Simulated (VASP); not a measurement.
**GaP: relaxation of cell and atoms with TPSS**

The system is GaP.

```
Ga P
1.0
     3.84172    0.00000    0.00000
    -1.92086    3.32703    0.00000
     0.00000    0.00000    6.33293
Ga P
2 2
Direct
  0.33333 0.66667 0.00005
  0.66667 0.33333 0.50005
  0.33333 0.66667 0.37395
  0.66667 0.33333 0.87395
```

Measurements of this composition are mostly on another form, of space group No. 216.

```
Program                : VASP 6.6.1
Task                   : relaxation of cell and atoms
Functional             : TPSS
Potentials or basis    : VASP PAW PBE potentials, release 64 (Ga_d, P)
Cutoff                 : 600 eV
k mesh                 : 8 × 8 × 4
Occupations            : fermi-dirac, width 0.05 eV
Spin                   : no spin polarisation
Further INCAR settings : ALGO = Normal; EDIFF = 1e-06; IBRION = 2; EDIFFG = -0.005; NSW = 40; ISIF = 3
```

```json
{"Relaxed volume": "20.54 Å³/atom", "Relaxed cell": "a = 3.862 Å, b = 3.862 Å, c = 6.360 Å, α = 90.00°, β = 90.00°, γ = 120.00°", "Space group after relaxing (to 0.05 Å)": "P6_3mc (No. 186)", "Energy gained by relaxing": "1.2 meV/atom", "Ionic steps": "6", "Pressure after relaxing": "0.0 GPa", "Band gap on the k mesh": "1.43 eV, direct"}
```

Step by step:
```tsv
step	energy change (eV)	largest force (eV/Å)	pressure (GPa)	volume (Å³)
1	0.0000	0.0041	1.26	80.94
2	-0.0035	0.0142	-0.61	82.82
3	-0.0047	0.0111	-0.01	82.18
4	-0.0047	0.0111	0.07	82.15
5	-0.0047	0.0027	0.02	82.16
6	-0.0047	0.0010	0.02	82.16
```

Final structure:
```
Ga P
1.0
     3.86213    0.00000    0.00000
    -1.93106    3.34470    0.00000
     0.00000    0.00000    6.36046
Ga P
2 2
Direct
  0.33333 0.66667 0.99991
  0.66667 0.33333 0.49991
  0.33333 0.66667 0.37409
  0.66667 0.33333 0.87409
```

Levels at points of the mesh, in eV from the valence-band top:
```csv
k point,band 14,band 15,band 16,band 17,band 18,band 19,band 20,band 21,band 22
"(0.00, 0.00, 0.00)",-1.23,-1.23,-0.17,0.00,0.00,1.43,1.92,3.79,3.79
"(0.50, 0.00, 0.00)",-5.66,-4.17,-2.73,-2.44,-1.19,1.61,2.98,3.88,4.78
"(0.00, 0.00, 0.50)",-4.00,-0.69,-0.69,-0.69,-0.69,2.22,2.22,4.56,4.56
"(0.50, 0.00, 0.50)",-6.69,-2.15,-2.15,-2.09,-2.09,1.78,1.78,3.14,3.14
```

Wall time 11 min on 1 thread of AMD EPYC 9R45 (Zen 5), on a shared host, peak memory 0.25 GiB.

Caveat: the PAW data sets were made with another functional, which shifts forces and pressure a little. TPSS opens gaps a little over a GGA but as a rule still falls short of measured ones.
